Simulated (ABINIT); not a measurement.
# NbTe (P1) in ABINIT: single point with PBEsol

Aim: the single point of NbTe with PBEsol.

Program: ABINIT 10.8.3 (patched build). These are calculated values, not measurements. Logs are shortened: lines on timing, memory, paths and dates and some standing lists are left out, and cuts for length are marked. The log counts tension as positive stress, the text compression.

## 1. Starting point

The typed cell holds 4 atoms: a = 3.694 Å, b = 3.703 Å, c = 6.414 Å, α = 90.00°, β = 90.00°, γ = 90.00°.

The cell comes from a database or a generator and needn't be the stable form of this composition.

## 2. Single point, PBEsol

File run.abi:

```
pp_dirpath "./"
pseudos "Nb.upf, Te.upf"

acell 6.9810470366 6.9976074436 12.1202116188
rprim
     0.0000000000     0.0000000000     1.0000000000
     1.0000000000     0.0000000000     0.0000000000
     0.0000000000     1.0000000000     0.0000000000
ntypat 2
znucl 41 52
natom 4
typat 1 1 2 2
xcart
     6.8032085207     0.0946821235     3.5716335114
     3.6932026447     5.9654236859     3.4094135252
     3.4043590434     2.1127127508     0.2054268033
     0.0944447483     7.9874635579     6.7756202333
chkprim 0
chksymtnons 0
tolsym 1.0e-6

ecut 37.0

kptopt 1
ngkpt 5 5 3
nshiftk 1
shiftk 0.0 0.0 0.0

ixc -116133

nband 35
occopt 3
tsmear 0.05 eV

nstep 100
tolvrs 1.0e-10

iomode 3
prtwf 0
prtden 0
prteig 0
prtebands 0
enunit 2
```

Potentials or basis: PseudoDojo NC SR PBEsol v0.4.1 standard.

Run with:

```bash
$ mpirun --bind-to none -np 4 abinit run.abi > log 2>&1
```

run.abo:

```text
.Version 10.8.3 of ABINIT
 Symmetries : space group P1 (#  1); Bravais aP (primitive triclinic)
================================================================================
 Values of the parameters that define the memory need of the present run
     intxc =       0    ionmov =       0      iscf =       7    lmnmax =       6
     lnmax =       6     mgfft =      72  mpssoang =       3    mqgrid =    3319
     natom =       4  nloc_mem =       1    nspden =       1   nspinor =       1
    nsppol =       1      nsym =       1    n1xccc =    2501    ntypat =       2
    occopt =       3   xclevel =       2
       mpw =        6411          nfft =      115200          nkpt =          38
================================================================================
================================================================================

--------------------------------------------------------------------------------
------------- Echo of variables that govern the present computation ------------
--------------------------------------------------------------------------------
 -outvars: echo values of preprocessed input variables --------
            acell      6.9810470366E+00  6.9976074436E+00  1.2120211619E+01 Bohr
              amu      9.29063800E+01  1.27600000E+02
          chkprim           0
      chksymtnons           0
             ecut      3.70000000E+01 Hartree
           enunit           2
              ixc     -116133
         kptrlatt        5    0    0      0    5    0      0    0    3
          kptrlen      3.49052352E+01
            natom           4
            nband          35
            ngfft          40      40      72
             nkpt          38
            nstep         100
             nsym           1
           ntypat           2
           occopt           3
           prtden           0
        prtebands           0
           prteig           0
            prtwf           0
            rprim      0.0000000000E+00  0.0000000000E+00  1.0000000000E+00
                       1.0000000000E+00  0.0000000000E+00  0.0000000000E+00
                       0.0000000000E+00  1.0000000000E+00  0.0000000000E+00
          spgroup           1
           tolsym      1.00000000E-06
           tolvrs      1.00000000E-10
           tsmear      1.83746611E-03 Hartree
            typat      1  1  2  2
           xangst      3.6001029077E+00  5.0103622002E-02  1.8900270586E+00
                       1.9543586735E+00  3.1567662658E+00  1.8041839389E+00
                       1.8015092223E+00  1.1179994401E+00  1.0870718274E-01
                       4.9978008456E-02  4.2267836849E+00  3.5855038148E+00
            xcart      6.8032085207E+00  9.4682123500E-02  3.5716335114E+00
                       3.6932026447E+00  5.9654236859E+00  3.4094135252E+00
                       3.4043590434E+00  2.1127127508E+00  2.0542680330E-01
                       9.4444748300E-02  7.9874635579E+00  6.7756202333E+00
             xred      5.1161860000E-01  9.7221923001E-01  7.8119199959E-03
                       4.8838140000E-01  5.2778076999E-01  4.9218808000E-01
                       2.9426360003E-02  4.8650328999E-01  1.7431319000E-01
                       9.7057364000E-01  1.3496719995E-02  6.5902014000E-01
            znucl       41.00000   52.00000

================================================================================

 chkinp: Checking input parameters for consistency.

================================================================================
== DATASET  1 ==================================================================

--- !DatasetInfo
iteration_state: {dtset: 1, }
dimensions: {natom: 4, nkpt: 38, mband: 35, nsppol: 1, nspinor: 1, nspden: 1, mpw: 6411, }
cutoff_energies: {ecut:  37.0, pawecutdg:  -1.0, }
electrons: {nelect:   5.80000000E+01, charge:   0.00000000E+00, occopt:   3.00000000E+00, tsmear:   1.83746611E-03, }
meta: {optdriver: 0, ionmov: 0, optcell: 0, iscf: 7, paral_kgb: 0, }
...

 Real(R)+Recip(G) space primitive vectors, cartesian coordinates (Bohr,Bohr^-1):
 R(1)=  0.0000000  0.0000000  6.9810470  G(1)=  0.0000000  0.0000000  0.1432450
 R(2)=  6.9976074  0.0000000  0.0000000  G(2)=  0.1429060  0.0000000  0.0000000
 R(3)=  0.0000000 12.1202116  0.0000000  G(3)=  0.0000000  0.0825068  0.0000000
 Unit cell volume ucvol=  5.9207993E+02 bohr^3
[... 67 lines left out ...]
- [  5.1162E-01,   9.7222E-01,   7.8119E-03, Nb]
- [  4.8838E-01,   5.2778E-01,   4.9219E-01, Nb]
- [  2.9426E-02,   4.8650E-01,   1.7431E-01, Te]
- [  9.7057E-01,   1.3497E-02,   6.5902E-01, Te]
cartesian_forces: # hartree/bohr
- [  1.14576375E-02,  -5.67165195E-03,   4.39404079E-04, ]
- [ -1.08146821E-02,   1.03977425E-02,   6.96800700E-03, ]
- [ -6.87059908E-03,  -1.90162649E-02,  -2.11173225E-02, ]
- [  6.22764361E-03,   1.42901744E-02,   1.37099114E-02, ]
force_length_stats: {min:   1.27921136E-02, max:   2.92363604E-02, mean:   1.98323706E-02, }
...

 Integrated electronic density in atomic spheres:
 ------------------------------------------------
 Atom  Sphere_radius  Integrated_density
    1        2.00000          9.44481723
    2        2.00000          9.46812244
    3        2.00000         11.98013550
    4        2.00000         11.96366763
================================================================================

 ----iterations are completed or convergence reached----

 Mean square residual over all n,k,spin=   52.080E-08; max=  10.787E-05
 reduced coordinates (array xred) for    4 atoms
       0.511618600000      0.972219230006      0.007811919996
       0.488381400000      0.527780769994      0.492188080004
       0.029426360003      0.486503289994      0.174313190004
       0.970573639997      0.013496719995      0.659020140004
 rms dE/dt=  1.1305E-01; max dE/dt=  2.3048E-01; dE/dt below (all hartree)
    1      -0.003067479099     -0.080175997722      0.068740737382
    2      -0.048643963157      0.075676951589     -0.126023723755
    3       0.147421043128      0.048077807161      0.230480270370
    4      -0.095709515080     -0.043578553400     -0.173200821700

 cartesian coordinates (angstrom) at end:
    1      3.60010290773320     0.05010362200211     1.89002705864812
    2      1.95435867349607     3.15676626581767     1.80418393885632
    3      1.80150922227665     1.11799944014909     0.10870718274126
    4      0.04997800845592     4.22678368489137     3.58550381476318

 cartesian forces (hartree/bohr) at end:
    1      0.01145763752466    -0.00567165194555     0.00043940407945
    2     -0.01081468205984     0.01039774248943     0.00696800699814
    3     -0.00687059907850    -0.01901626490073    -0.02111732250294
    4      0.00622764361367     0.01429017435684     0.01370991142535
 frms,max,avg= 1.1982559E-02 2.1117323E-02  -7.418E-09  7.297E-08 -3.072E-09 h/b

 cartesian forces (eV/Angstrom) at end:
    1      0.58917541031200    -0.29164806924399     0.02259506623822
    2     -0.55611331099307     0.53467341625550     0.35830932627678
    3     -0.35330040965696    -0.97785565753591    -1.08589638340211
    4      0.32023831033803     0.73483031052440     0.70499199088711
 frms,max,avg= 6.1616798E-01 1.0858964E+00  -3.814E-07  3.752E-06 -1.580E-07 e/A
 length scales=  6.981047036600  6.997607443600 12.120211618800 bohr
              =  3.694210997504  3.702974387486  6.413739775640 angstroms
 Fermi (or HOMO) energy (hartree) =   0.41125   Average Vxc (hartree)=  -0.44217
 Eigenvalues (hartree) for nkpt=  38  k points:
 kpt#   1, nband= 35, wtk=  0.01333, kpt=  0.0000  0.0000  0.0000 (reduced coord)
  -1.62815   -1.62722   -0.98723   -0.98666   -0.98657   -0.98648   -0.98628   -0.98485
  -0.98481   -0.98462   -0.98452   -0.98437   -0.75473   -0.75293   -0.75144   -0.74812
  -0.74688   -0.74605   -0.11311   -0.05130    0.14766    0.26590    0.29052    0.29693
   0.30415    0.31445    0.32191    0.32812    0.40482    0.41741    0.41827    0.45102
   0.46551    0.49732    0.50317
      occupation numbers for kpt#   1
   2.00000    2.00000    2.00000    2.00000    2.00000    2.00000    2.00000    2.00000
   2.00000    2.00000    2.00000    2.00000    2.00000    2.00000    2.00000    2.00000
   2.00000    2.00000    2.00000    2.00000    2.00000    2.00000    2.00000    2.00000
   2.00000    2.00000    2.00000    2.00000    1.94145    0.06788    0.04304    0.00000
   0.00000    0.00000    0.00000
 prteigrs : prtvol=0 or 1, do not print more k-points.

 Fermi (or HOMO) energy (eV) =  11.19076   Average Vxc (eV)= -12.03193
 Eigenvalues (   eV  ) for nkpt=  38  k points:
 kpt#   1, nband= 35, wtk=  0.01333, kpt=  0.0000  0.0000  0.0000 (reduced coord)
 -44.30422  -44.27888  -26.86381  -26.84833  -26.84599  -26.84343  -26.83811  -26.79918
 -26.79801  -26.79282  -26.79024  -26.78610  -20.53712  -20.48837  -20.44779  -20.35740
 -20.32360  -20.30098   -3.07793   -1.39600    4.01810    7.23563    7.90545    8.07985
   8.27621    8.55675    8.75954    8.92869   11.01570   11.35820   11.38161   12.27296
  12.66718   13.53290   13.69206
 prteigrs : prtvol=0 or 1, do not print more k-points.

--- !EnergyTerms
iteration_state     : {dtset: 1, }
comment             : Components of total free energy in Hartree
kinetic             :  1.50566563908482E+02
hartree             :  6.23016898980501E+01
xc                  : -7.48679202886698E+01
Ewald energy        : -2.26483890537202E+02
psp_core            :  1.02846634000389E+01
local_psp           : -2.11728133048117E+02
non_local_psp       : -4.39555730085781E+01
internal            : -3.33882599675996E+02
'-kT*entropy'       : -6.69008532742309E-04
total_energy        : -3.33883268684529E+02
total_energy_eV     : -9.08542658524536E+03
band_energy         : -3.04317456820819E+01
...

 Cartesian components of stress tensor (hartree/bohr^3)
  sigma(1 1)=  1.62628897E-04  sigma(3 2)= -4.75695419E-05
  sigma(2 2)=  1.06391705E-04  sigma(3 1)= -2.40175892E-05
  sigma(3 3)=  1.21310420E-04  sigma(2 1)=  3.88490941E-06

-Cartesian components of stress tensor (GPa)         [Pressure= -3.8280E+00 GPa]
- sigma(1 1)=  4.78470734E+00  sigma(3 2)= -1.39954424E+00
- sigma(2 2)=  3.13015202E+00  sigma(3 1)= -7.06621870E-01
- sigma(3 3)=  3.56907579E+00  sigma(2 1)=  1.14297981E-01

== END DATASET(S) ==============================================================
================================================================================

 -outvars: echo values of variables after computation  --------
            acell      6.9810470366E+00  6.9976074436E+00  1.2120211619E+01 Bohr
           etotal     -3.3388326868E+02
            fcart      1.1457637525E-02 -5.6716519455E-03  4.3940407945E-04
                      -1.0814682060E-02  1.0397742489E-02  6.9680069981E-03
                      -6.8705990785E-03 -1.9016264901E-02 -2.1117322503E-02
                       6.2276436137E-03  1.4290174357E-02  1.3709911425E-02
            rprim      0.0000000000E+00  0.0000000000E+00  1.0000000000E+00
                       1.0000000000E+00  0.0000000000E+00  0.0000000000E+00
                       0.0000000000E+00  1.0000000000E+00  0.0000000000E+00
           strten      1.6262889697E-04  1.0639170463E-04  1.2131042035E-04
                      -4.7569541886E-05 -2.4017589190E-05  3.8849094074E-06
           xangst      3.6001029077E+00  5.0103622002E-02  1.8900270586E+00
                       1.9543586735E+00  3.1567662658E+00  1.8041839389E+00
                       1.8015092223E+00  1.1179994401E+00  1.0870718274E-01
                       4.9978008456E-02  4.2267836849E+00  3.5855038148E+00
             xred      5.1161860000E-01  9.7221923001E-01  7.8119199959E-03
                       4.8838140000E-01  5.2778076999E-01  4.9218808000E-01
                       2.9426360003E-02  4.8650328999E-01  1.7431319000E-01
                       9.7057364000E-01  1.3496719995E-02  6.5902014000E-01
 Calculation completed.
```

It took 1.8 min on 4 MPI ranks of Arm Neoverse V2, shared host; peak memory 0.44 GiB.

What came out:

```
Free energy                                           : -9085.4266 eV
Pressure                                              : -3.8 GPa
Largest force                                         : 1.503 eV/Å
Band gap on the k mesh                                : none (metal or under the smearing width)
Valence electrons inside the program's atomic spheres : Nb 9.44, 9.47; Te 11.98, 11.96
```

Forces in eV/Å, atoms in the order of the input:
```
Nb   0.589 -0.292  0.023
Nb  -0.556  0.535  0.358
Te  -0.353 -0.978 -1.086
Te   0.320  0.735  0.705
```

Stress tensor (GPa, compression positive):
```
-4.78 -0.11  0.71
-0.11 -3.13  1.40
 0.71  1.40 -3.57
```

Levels at points of the mesh, in eV from the Fermi level:
```
           k point  band 25  band 26  band 27  band 28  band 29  band 30  band 31  band 32  band 33  band 34
(0.00, 0.00, 0.00)    -2.91    -2.63    -2.43    -2.26    -0.18     0.17     0.19     1.08     1.48     2.34
```

Caveat: forces of over 1 eV/Å show positions far from the minimum, so gaps and moduli don't describe the material at rest. The run has no spin-orbit coupling, so splittings on Te are missing.
